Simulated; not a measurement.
## SiO$_{2}$: frozen normal mode

The calculation used DFT LDA, scalar-relativistic, plane waves, PAW. The runs took a 420 eV cutoff, a Γ-centred 6×6×4 mesh and Gaussian smearing (0.05 eV). No spin polarisation. Energies are free energies at this smearing, counted from the undisturbed cell; pressure is positive in compression.

The starting cell (relaxed at this level; this form isn't the usual structure):

```yaml
crystal:
  lattice:
    - [5.03870, 0.00000, 0.00000]
    - [-2.51935, 4.36364, 0.00000]
    - [0.00000, 0.00000, 5.52485]
  atoms:
    - { symbol: Si, position: [0.00000, 0.50000, 0.33333] }
    - { symbol: Si, position: [0.50000, 0.50000, 0.66667] }
    - { symbol: Si, position: [0.50000, 0.00000, 0.00000] }
    - { symbol: O, position: [0.58439, 0.79220, 0.83333] }
    - { symbol: O, position: [0.79220, 0.58439, 0.50000] }
    - { symbol: O, position: [0.79220, 0.20780, 0.16667] }
    - { symbol: O, position: [0.41561, 0.20780, 0.83333] }
    - { symbol: O, position: [0.20780, 0.41561, 0.50000] }
    - { symbol: O, position: [0.20780, 0.79220, 0.16667] }
```

A zone-centre mode of this cell is frozen in: each atom moves by x times its row below, so x is the largest displacement.
```
atom ux uy uz
 Si1   0.176  -0.305   0.000
 Si2   0.176   0.305   0.000
 Si3  -0.352   0.000   0.000
  O4  -0.374   0.647  -0.665
  O5   0.747   0.000   0.665
  O6  -0.374  -0.647   0.665
  O7  -0.374   0.647   0.665
  O8   0.747   0.000  -0.665
  O9  -0.374  -0.647  -0.665
```

```csv
x (Å),ΔE (meV/cell),force along the mode (eV/Å),pressure (GPa),gap on the mesh (eV)
-0.2600,3.4,0.55,-5.4,5.45
-0.1300,-12.5,-0.12,-1.4,5.49
0.0000,0.0,0.00,0.0,5.50
0.0325,-1.1,0.06,-0.1,5.50
0.0650,-4.0,0.11,-0.4,5.50
0.0975,-8.2,0.14,-0.8,5.50
0.1625,-15.5,0.05,-2.2,5.49
0.1950,-15.4,-0.08,-3.1,5.48
0.2275,-9.9,-0.28,-4.2,5.47
```

By symmetry 0.2600 repeats -0.2600, -0.1950 repeats 0.1950, 0.1300 repeats -0.1300, -0.0650 repeats 0.0650 in energy, with the opposite slope along the path.

Run times: 8 of the runs behind this (LDA single point; inputs of 9 atoms) took 12 to 21 s of wall time each (median 14 s), on 2 threads of AMD EPYC (Zen 3). Launch command: `dft run input.yaml --threads 2 --pin off --max-ram 5120MiB --backend cpu --events-out ev --progress --plain --runs-dir out`. The hosts were shared, and the program was a development build.
